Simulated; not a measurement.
**CsAu across functionals**

```xyz
2
Lattice="4.2580 0.0000 0.0000 0.0000 4.2580 0.0000 0.0000 0.0000 4.2580" Properties=species:S:1:pos:R:3 pbc="T T T"
Cs    2.1290    2.1290    2.1290
Au    0.0000    0.0000    0.0000
```

Atom numbers follow the list: Cs1, Au2.

The structure is an experimental refinement, used without relaxation.

Spin–orbit coupling is left out, though it moves levels of the heavy atoms by tenths of an eV or more.

One fixed cell is solved with several functionals by LAPW (all electrons), scalar-relativistically. A positive pressure means that the functional wants a larger cell.

Settings: a Γ-centred 10×10×10 k mesh, Fermi–Dirac smearing of 0.05 eV, basis error target 0.5 meV/atom, no spin polarisation.

| setting | P (GPa) | gap over the k mesh and a high-symmetry path (eV) | lowest level at Γ above −25 eV, from the valence-band top or, without a gap, the Fermi level (eV) |
| --- | --- | --- | --- |
| PBE | 0.98 | 0.97 | -21.48 |
| LDA | -2.16 | 0.89 | -21.36 |
| PBEsol | -0.86 | 0.89 | -21.40 |
| r²SCAN | ? | ? | -22.20 |

(1) What belongs in the row "r²SCAN", column "P (GPa)"?

(2) Give the missing entry: row "r²SCAN", column "gap over the k mesh and a high-symmetry path (eV)".

Answers

(1) 0.17.

(2) 1.31.

Time and hardware: 4 timed runs behind this (inputs of 2 atoms) took 24 to 30 s of wall time each, on one thread (processor not recorded). Launch command of the longest: `dft run input.yaml --threads 1 --pin off --max-ram 2048MiB --backend cpu --events-out ev --progress --plain --runs-dir out`. The program was a development build.
